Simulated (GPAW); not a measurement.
A run of GPAW 26.7.0:

File run.py:

```python
from ase.dft.bandgap import bandgap
from ase.io import read, write
from ase.units import Bohr, GPa
from gpaw import GPAW, PW
from gpaw.elf import elf_from_dft_calculation

atoms = read('POSCAR')

calc = GPAW(mode=PW(800),
            xc='PBE',
            kpts={'size': (10, 10, 10), 'gamma': True},
            occupations={'name': 'methfessel-paxton', 'order': 0, 'width': 0.027000000000000003},
            nbands=19,
            convergence={'density': 1e-05, 'energy': 1e-05},
            maxiter=150,
            txt='gpaw.txt')
atoms.calc = calc
energy = atoms.get_potential_energy()
forces = atoms.get_forces()
stress = atoms.get_stress()
calc.write('gs.gpw')
write('result.traj', atoms)
print(f'Energy: {energy:.6f} eV')
print('Forces (eV/A):')
print(forces.round(4))
print('Stress (GPa):', (stress / GPa).round(3))
print('Fermi level:', round(calc.get_fermi_level(), 4), 'eV')
print(f'Gap: {bandgap(calc)[0]:.4f} eV, direct: {bandgap(calc, direct=True)[0]:.4f} eV')

# fields on the real-space grid
write('density.cube', atoms, data=calc.get_pseudo_density() * Bohr**3)
write('potential.cube', atoms, data=calc.get_electrostatic_potential())
write('elf.cube', atoms, data=elf_from_dft_calculation(calc).data)
```

POSCAR

```
TaC
1.0
    0.0000000000      2.2230000000      2.2230000000
    2.2230000000      0.0000000000      2.2230000000
    2.2230000000      2.2230000000      0.0000000000
Ta C
1 1
Direct
    0.0000000000      0.0000000000      0.0000000000
    0.5000000000      0.5000000000      0.5000000000
```

Potentials or basis: GPAW PAW data sets (gpaw-data 1.2.1), pw.

Command:

```bash
$ OMP_NUM_THREADS=1 python run.py
```

Hardware: 1 thread of Arm Neoverse V1, on a shared host.

Task: Estimate the wall time of this run.

Result: It took 23 s on 1 thread of Arm Neoverse V1, with other jobs on the host, peak memory 0.16 GiB. Counts: scf iterations 9, plane waves 1158, bands 19, k points 47.
